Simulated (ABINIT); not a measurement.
Write the native input for ABINIT 10.8.3 (patched build) that does the following.

| Item | Value |
| --- | --- |
| Task | equation of state |
| Functional | PBEsol |
| Potentials or basis | JTH PAW PBE v2.0 |
| Cutoff | 707 eV |
| k mesh | 10 × 10 × 5 |
| Occupations | fermi-dirac, width 0.05 eV |
| Spin | no spin polarisation |
| Fine-grid cutoff | 1306.15 eV |

The system is CuO (Tenorite).

```
CELL_PARAMETERS angstrom
2.34465 -1.71340 0.00000
2.34465 1.71340 0.00000
-0.86055 0.00000 5.05944
ATOMIC_POSITIONS crystal
Cu 0.49680 0.00320 0.50000
Cu 0.00320 0.49680 0.00000
O 0.40560 0.57140 0.75370
O 0.57140 0.40560 0.25370
```

These files were run (other wordings do the same):

run.abi

```
# Datasets: one volume each
ndtset 7
getwfk -1
scalecart1 3*0.9795861087
scalecart2 3*0.9864848297
scalecart3 3*0.9932883884
scalecart4 3*1.0000000000
scalecart5 3*1.0066227096
scalecart6 3*1.0131594038
scalecart7 3*1.0196128224

# Pseudopotentials
pp_dirpath "./"
pseudos "Cu.GGA_PBE-JTH.xml, O.GGA_PBE-JTH.xml"

# Structure
acell 3*1.0
rprim
     4.4307463581    -3.2378567419     0.0000000000
     4.4307463581     3.2378567419     0.0000000000
    -1.6262120467     0.0000000000     9.5609491272
ntypat 2
znucl 29 8
natom 4
typat 1 1 2 2
xred
     0.4968000000     0.0032000000     0.5000000000
     0.0032000000     0.4968000000     0.0000000000
     0.4056000000     0.5714000000     0.7537000000
     0.5714000000     0.4056000000     0.2537000000
chkprim 0
chksymtnons 0
tolsym 1.0e-6

# Plane-wave basis
ecut 26.0
pawecutdg 48.0
pawxcdev 0

# k points
kptopt 1
ngkpt 10 10 5
nshiftk 1
shiftk 0.0 0.0 0.0

# Exchange and correlation
ixc -116133

# Bands and occupations
nband 30
occopt 3
tsmear 0.00183747

# SCF cycle
nstep 100
tolvrs 1.0e-9

# Output
iomode 3
prtwf 1
prtden 0
prteig 0
prtebands 0
```

Potentials or basis: JTH PAW PBE v2.0.

Command:

```sh
$ abinit run.abi > log 2>&1
```

It gave:

- Equilibrium volume: 10.05 Å³/atom
- Bulk modulus at fixed shape and positions: 186 GPa
- Pressure derivative of the bulk modulus: 4.8

Caveat: pressures at fixed basis lie under the slope of the energies; the cell was scaled at fixed shape and fractional positions, which overstates the stiffness of a crystal with free parameters, most of all of layers and chains; the PAW data sets were made with another functional, which shifts forces and pressure a little; the run has no spin polarisation.

Wall time 38 min on 1 thread of Arm Neoverse V1 (shared host), peak memory 0.32 GiB.
